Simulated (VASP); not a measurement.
# SiO2 (Quartz) (P3_121) in VASP: further runs, part 2 of 2

VASP 6.6.1. The steps go on from the part before.

### Step 4. Relaxation of shape and atoms at fixed volume, PBEsol (a relaxed cell with its volume scaled by 1.04)

Input file INCAR:

```
SYSTEM = SiO2
PREC     = Accurate       ! precision mode
ENCUT    = 600            ! plane-wave cutoff, eV
EDIFF    = 1E-7           ! SCF threshold, eV
ISMEAR   = 0              ! smearing method
SIGMA    = 0.03           ! smearing width, eV
LREAL    = .False.        ! projectors in reciprocal space
LASPH    = .True.         ! aspherical terms in the spheres
NELM     = 80             ! most SCF steps
ALGO     = Fast           ! electronic algorithm
ISIF     = 4              ! what is computed and relaxed
LWAVE    = .False.        ! write WAVECAR
LCHARG   = .False.        ! write CHGCAR
GGA      = PS             ! functional
IBRION   = 2              ! ionic algorithm
NSW      = 40             ! ionic steps
EDIFFG   = -0.01          ! ionic threshold
KPAR     = 4
```

Input file KPOINTS:

```
Automatic mesh
0
Gamma
  6 6 5
  0 0 0
```

Input file POSCAR:

```
SiO2                                    
1.0
    5.0144224476      0.0000000000      0.0000000000
   -2.5072112237      4.3426172249      0.0000000000
   -0.0000000000      0.0000000000      5.5160319373
  Si              O             
     3     6
Direct
     0.5301790380990701    1.0000000000000000    0.3333333332999970
     0.0000000000000000    0.5301790380990701    0.6666666667000030
     0.4698209619009299    0.4698209619009299    0.0000000000000000
     0.1450507519331771    0.4127928090358781    0.8814986889813832
     0.5872071909641220    0.7322579428972990    0.2148320222813802
     0.2677420571027010    0.8549492480668229    0.5481653556813861
     0.4127928090358781    0.1450507519331771    0.1185013110186168
     0.7322579428972990    0.5872071909641220    0.7851679777186198
     0.8549492480668229    0.2677420571027010    0.4518346443186139
```

Potentials or basis: VASP PAW PBE potentials, release 64 (Si, O).

The run is started by

```bash
$ cat potpaw_PBE.64/Si/POTCAR potpaw_PBE.64/O/POTCAR > POTCAR
$ mpirun -np 4 vasp_std > vasp.out
```

OUTCAR:

```text
SYSTEM = SiO2
   PREC = Accurate
   ENCUT = 600
   EDIFF = 1E-7
   ISMEAR = 0
   LREAL = .False.
   LASPH = .True.
   NELM = 80
   ISIF = 4
   GGA = PS
   IBRION = 2
   NSW = 40
   EDIFFG = -0.01

 ion  position               nearest neighbor table
   1  0.530  0.000  0.333-   5 1.64   9 1.64   7 1.65   6 1.65   3 3.12   3 3.12   2 3.12   2 3.12

   2  0.000  0.530  0.667-   8 1.64   6 1.64   4 1.65   9 1.65   3 3.12   3 3.12   1 3.12   1 3.12

   3  0.470  0.470  0.000-   7 1.64   4 1.64   5 1.65   8 1.65   1 3.12   1 3.12   2 3.12   2 3.12

   4  0.145  0.413  0.881-   3 1.64   2 1.65
   5  0.587  0.732  0.215-   1 1.64   3 1.65
   6  0.268  0.855  0.548-   2 1.64   1 1.65
   7  0.413  0.145  0.119-   3 1.64   1 1.65
   8  0.732  0.587  0.785-   2 1.64   3 1.65
   9  0.855  0.268  0.452-   1 1.64   2 1.65

  LATTYP: Found a hexagonal cell.
[... 426 lines left out ...]
  free energy    TOTEN  =       -74.02491730 eV

  energy without entropy =      -74.02491730  energy(sigma->0) =      -74.02491730

 E-fermi :   0.7532     XC(G=0):  -9.0928

 val. band max:        0.5589735048   @ k =   0.3333   0.3333   0.0000
 cond. band min:       6.1848017558   @ k =   0.0000   0.0000   0.0000
 fundamental gap:      5.6258282510
 Fermi energy:         0.7532321142

 k-point     1 :       0.0000    0.0000    0.0000
  band No.  band energies     occupation
      1     -18.6639      2.00000
      2     -17.1923      2.00000
      3     -17.1923      2.00000
      4     -16.5884      2.00000
      5     -16.5397      2.00000
      6     -16.5397      2.00000
[... 757 lines left out ...]
     28       9.9515      0.00000
     29      10.3244      0.00000

 [... further k-points ...]

------------------------ aborting loop because EDIFF is reached ----------------------------------------

  FORCE on cell =-STRESS in cart. coord.  units (eV):
  Direction    XX          YY          ZZ          XY          YZ          ZX
  --------------------------------------------------------------------------------------
  -------------------------------------------------------------------------------------
  Total       -0.7786654     -0.7786654     -0.7019527     -0.0000000     -0.0000000      0.0000000
  in kB      -10.3863328    -10.3863328     -9.3630901     -0.0000000     -0.0000000      0.0000000
  external PRESSURE =     -10.0452519 kB  Pullay stress =       0.0000000 kB
[... 24 lines left out ...]
  FREE ENERGIE OF THE ION-ELECTRON SYSTEM (eV)
  ---------------------------------------------------
  free  energy   TOTEN  =       -74.0249173018 eV

  energy  without entropy=      -74.0249173018  energy(sigma->0) =      -74.02491730

 reached required accuracy - stopping structural energy minimisation
```

Wall time 3.2 min (4 MPI ranks of Intel Xeon 6975P-C (Granite Rapids), shared host); peak memory 0.31 GiB.

Results:

```yaml
Free_energy: -74.0249 eV
Energy_gained_by_relaxing: 9.5 meV/atom
Ionic_steps: 18
Pressure_after_relaxing: -1.0 GPa
Largest_force_after_relaxing: 0.009 eV/Å
Band_gap_on_the_k_mesh: 5.63 eV, indirect (least direct gap 5.98 eV)
```

Forces on the atoms (eV/Å):
```
Si  -0.002  0.000  0.000
Si   0.001 -0.001  0.000
Si   0.001  0.001  0.000
O    0.002 -0.004  0.007
O    0.003  0.004  0.007
O   -0.005  0.000  0.007
O   -0.005  0.000 -0.007
O    0.002  0.004 -0.007
O    0.003 -0.004 -0.007
```

Stress tensor (GPa, compression positive):
```
-1.04  0.00  0.00
 0.00 -1.04  0.00
 0.00  0.00 -0.94
```

The path:
```
step  energy change (eV)  largest force (eV/Å)  pressure (GPa)
   1              0.0000                0.3968           -6.84
   2             -0.0359                0.2318           -5.36
   3             -0.0538                0.1771           -3.35
   4             -0.0620                0.2461           -2.95
   5             -0.0628                0.3252           -2.77
   6             -0.0654                0.2983           -2.69
   7             -0.0720                0.2181           -2.46
   8             -0.0796                0.1139           -2.01
   9             -0.0737                0.3152           -1.17
  10             -0.0808                0.0925           -1.76
  11             -0.0815                0.0814           -1.71
  12             -0.0833                0.0766           -1.55
  13             -0.0851                0.0830           -1.25
  14             -0.0852                0.0847           -1.18
  15             -0.0848                0.1258           -1.04
  16             -0.0856                0.0182           -1.12
  17             -0.0857                0.0107           -1.09
  18             -0.0858                0.0086           -1.00
```

Final structure:
```
CELL_PARAMETERS angstrom
5.02169 0.00000 0.00000
-2.51085 4.34891 0.00000
0.00000 0.00000 5.50008
ATOMIC_POSITIONS crystal
Si 0.52246 0.00000 0.33333
Si 0.00000 0.52246 0.66667
Si 0.47754 0.47754 0.00000
O 0.16183 0.41549 0.86999
O 0.58451 0.74634 0.20333
O 0.25366 0.83817 0.53666
O 0.41549 0.16183 0.13001
O 0.74634 0.58451 0.79667
O 0.83817 0.25366 0.46334
```

Caveat: the PAW data sets were made with another functional, which shifts forces and pressure a little; an odd mesh through Γ misses points on the zone boundary, where band edges often lie.

### Step 5. Relaxation of shape and atoms at fixed volume, PBEsol (a relaxed cell with its volume scaled by 1.06)

INCAR is that of step 4.

KPOINTS is that of step 4.

Changes to POSCAR since step 4:

```diff
@@ -2,5 +2,5 @@
 1.0
-    5.0144224476      0.0000000000      0.0000000000
-   -2.5072112237      4.3426172249      0.0000000000
-   -0.0000000000      0.0000000000      5.5160319373
+    5.0463623052      0.0000000000      0.0000000000
+   -2.5231811526      4.3702779530      0.0000000000
+   -0.0000000000      0.0000000000      5.5511668460
   Si              O
```

The run is started by

```bash
$ cat potpaw_PBE.64/Si/POTCAR potpaw_PBE.64/O/POTCAR > POTCAR
$ mpirun -np 4 vasp_std > vasp.out
```

It took 3.6 min on 4 MPI ranks of Intel Xeon 6975P-C (Granite Rapids), shared host; peak memory 0.32 GiB.

The run converged. Its results:

```yaml
Free_energy: -74.0116 eV
Energy_gained_by_relaxing: 20.8 meV/atom
Ionic_steps: 21
Pressure_after_relaxing: -1.6 GPa
Largest_force_after_relaxing: 0.007 eV/Å
Band_gap_on_the_k_mesh: 5.57 eV, indirect (least direct gap 5.95 eV)
```

Forces in eV/Å, atoms in the order of the input:
```
Si   0.003  0.000  0.000
Si  -0.002  0.003  0.000
Si  -0.002 -0.003  0.000
O   -0.001 -0.001 -0.007
O    0.001 -0.001 -0.007
O    0.000  0.002 -0.007
O    0.000 -0.002  0.007
O   -0.001  0.001  0.007
O    0.001  0.001  0.007
```

The path:
| step | energy change (eV) | largest force (eV/Å) | pressure (GPa) |
| --- | --- | --- | --- |
| 1 | 0.0000 | 0.5728 | -9.78 |
| 2 | -0.0753 | 0.3396 | -7.78 |
| 3 | -0.1151 | 0.2547 | -4.97 |
| 4 | -0.1328 | 0.3371 | -4.44 |
| 5 | -0.1354 | 0.4664 | -4.14 |
| 6 | -0.1409 | 0.4265 | -4.04 |
| 7 | -0.1546 | 0.3078 | -3.75 |
| 8 | -0.1705 | 0.1657 | -3.19 |
| 9 | -0.1573 | 0.4989 | -2.20 |
| 10 | -0.1727 | 0.1554 | -2.89 |
| 11 | -0.1747 | 0.1356 | -2.81 |
| 12 | -0.1794 | 0.1363 | -2.55 |
| 13 | -0.1841 | 0.1873 | -2.08 |
| 14 | -0.1859 | 0.1149 | -1.86 |
| 15 | -0.1860 | 0.0723 | -1.91 |
| 16 | -0.1867 | 0.0479 | -1.80 |
| 17 | -0.1871 | 0.0335 | -1.62 |
| 18 | -0.1872 | 0.0248 | -1.61 |
| 19 | -0.1872 | 0.0243 | -1.61 |
| 20 | -0.1872 | 0.0158 | -1.61 |
| 21 | -0.1873 | 0.0070 | -1.59 |

Final structure:
```xyz
9
Lattice="5.0554 0.0000 0.0000 -2.5277 4.3781 0.0000 0.0000 0.0000 5.5314" Properties=species:S:1:pos:R:3 pbc="T T T"
Si    2.6180    0.0000    1.8438
Si   -1.3090    2.2672    3.6876
Si    1.2187    2.1109    0.0000
O    -0.1872    1.8247    4.7751
O     1.0411    3.3036    1.0875
O    -0.8538    3.6279    2.9313
O     1.6739    0.7502    0.7563
O     2.3404    2.5534    4.4439
O     3.5687    1.0745    2.6001
```

Levels at points of the mesh, in eV from the valence-band top:
```tsv
k point	band 21	band 22	band 23	band 24	band 25	band 26	band 27	band 28
(0.00, 0.00, 0.00)	-0.94	-0.38	-0.38	-0.38	5.57	8.91	8.91	9.09
(0.50, 0.00, 0.00)	-1.07	-0.87	-0.28	0.00	7.67	8.48	9.36	9.43
```

Caveat: the PAW data sets were made with another functional, which shifts forces and pressure a little; an odd mesh through Γ misses points on the zone boundary, where band edges often lie.

### Step 6. The runs side by side

```csv
cell,gap on the mesh (eV),pressure (GPa),largest force (eV/Å)
atoms relaxed at fixed volume,5.71,0.0,-
atoms relaxed at fixed volume from: a relaxed cell with its volume scaled by 1.02,5.66,-0.6,0.01
atoms relaxed at fixed volume from: a relaxed cell with its volume scaled by 1.04,5.63,-1.0,0.01
atoms relaxed at fixed volume from: a relaxed cell with its volume scaled by 1.06,5.57,-1.6,0.01
```

Alike in all rows: task relaxation of shape and atoms at fixed volume; level PBEsol; potentials or basis VASP PAW PBE potentials, release 64 (Si, O); no spin polarisation; k mesh 6 × 6 × 5; cutoff (eV) 600; smearing gaussian 0.03 eV.

Caveats: the PAW data sets were made with another functional, which shifts forces and pressure a little; an odd mesh through Γ misses points on the zone boundary, where band edges often lie; the relaxation stopped at its first step, so nothing moved (some runs).

Total energies depend on the potentials used, so only differences within one code and one set of settings carry meaning.
